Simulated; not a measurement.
**How Cd₂SnO₄ converges under different mixers and occupations**

The cell (14 atoms) is Cd₂SnO₄ in the coordinates of a database entry, unrelaxed (space group Pbam). Forces or pressure are large there, so the entry is far from the computed equilibrium and may be faulty or of a sample under other conditions. Source: COD entry 1522049, which need not be the ambient phase.

```yaml
crystal:
  lattice:
    - [5.54600, 0.00000, 0.00000]
    - [0.00000, 9.88800, 0.00000]
    - [0.00000, 0.00000, 3.19300]
  atoms:
    - { symbol: O, position: [0.37000, 0.31000, 0.00000] }
    - { symbol: O, position: [0.63000, 0.69000, 0.00000] }
    - { symbol: O, position: [0.87000, 0.19000, 0.00000] }
    - { symbol: O, position: [0.13000, 0.81000, 0.00000] }
    - { symbol: Cd, position: [0.05800, 0.32000, 0.50000] }
    - { symbol: Cd, position: [0.94200, 0.68000, 0.50000] }
    - { symbol: Cd, position: [0.55800, 0.18000, 0.50000] }
    - { symbol: Cd, position: [0.44200, 0.82000, 0.50000] }
    - { symbol: Sn, position: [0.00000, 0.00000, 0.00000] }
    - { symbol: Sn, position: [0.50000, 0.50000, 0.00000] }
    - { symbol: O, position: [0.21000, 0.05000, 0.50000] }
    - { symbol: O, position: [0.79000, 0.95000, 0.50000] }
    - { symbol: O, position: [0.71000, 0.45000, 0.50000] }
    - { symbol: O, position: [0.29000, 0.55000, 0.50000] }
```

Atoms are numbered from 1 in the order listed.

Method: DFT, PBE, PAW, plane waves, scalar-relativistic.

```
Plane-wave cutoff : 420 eV
k-point mesh      : 4×2×6 (Γ-centred)
Occupations       : Fermi–Dirac smearing, 0.05 eV
Spin              : off
```

The starting density is a sum of atomic densities corrected by a trained network, so it is already close to self-consistency.

Gaps of semilocal functionals run low against measured ones.

Launched as:
```sh
dft run input.yaml --threads 2 --pin off --max-ram 5120MiB --backend cpu --events-out ev --progress --plain --runs-dir out
```

Machine: 2 threads of Intel(R) Xeon(R) Platinum 8488C (Sapphire Rapids), on a shared host.

One run per row. The search for lower states is off throughout, and rows that name a mixer don't switch to direct minimisation unless they say so. “A, then B” is a new run with the settings A changed by B. Counts include iterations that the program adds to test a close or to solve more bands, and some failed runs stop two short of their limit.

| settings | iteration limit | outcome | wall time (s) | result against the default run |
| --- | --- | --- | --- | --- |
| default SCF settings | default | converged in 7 iterations | 8.6 | reference |
| Fermi–Dirac smearing, width 0.05 eV | 100 | converged in 7 iterations | 8.8 | the same free energy |
| direct minimisation | 150 | converged in 7 iterations | 48 | the same free energy |
| linear mixing, β 0.2, no preconditioner | 100 | converged in 22 iterations | 15 | the same free energy |
| Anderson, β 2.0, history 8 | 100 | input refused | 0.03 | invalid value for `scf.mixing.beta`: must be finite and in (0, 1]; got 2 |
| Anderson, β 2.0, history 8, then β lowered to 0.5 | 100 | converged in 7 iterations | 8.2 | the same free energy |
| Broyden, β 1.0, history 8, no preconditioner | 100 | converged in 7 iterations | 10 | the same free energy |
| Broyden, β 0.5, history 8, no preconditioner | 100 | converged in 7 iterations | 9.3 | the same free energy |
| 0 bands beyond the filled ones | 100 | input refused | 0.08 | inconsistent input (scf.n_extra_bands, scf.occupations.method): n_bands = 78 leaves no empty band above the 78 bands per channel that the deck's 156 electrons occupy, [...] |
| 0 bands beyond the filled ones, then 12 bands beyond the filled ones | 100 | converged in 7 iterations | 9.3 | the same free energy |
| cutoff 700 eV | default | converged in 7 iterations | 20 | free energy shifted by -5.6 meV/atom, forces change by up to 0.002 eV/Å |
| cutoff 180 eV | 100 | converged in 9 iterations | 3.9 | free energy shifted by +15315 meV/atom, so these numbers say nothing of the material, forces change by up to 2.567 eV/Å, pressure 22.4 GPa against 12.6 |
| Gaussian smearing, width 0.15 eV | 100 | converged in 7 iterations | 8.6 | free energy unchanged, zero-width estimate unchanged |

With the default settings (MSR1 mixing, preconditioner Resta) the run converges, with a gap of 0.71 eV on the k-mesh. At the default threshold and band count the same state takes 7 iterations at best (“default SCF settings”) and 22 at worst (“linear mixing, β 0.2, no preconditioner”). 2 of 13 runs gave no result.
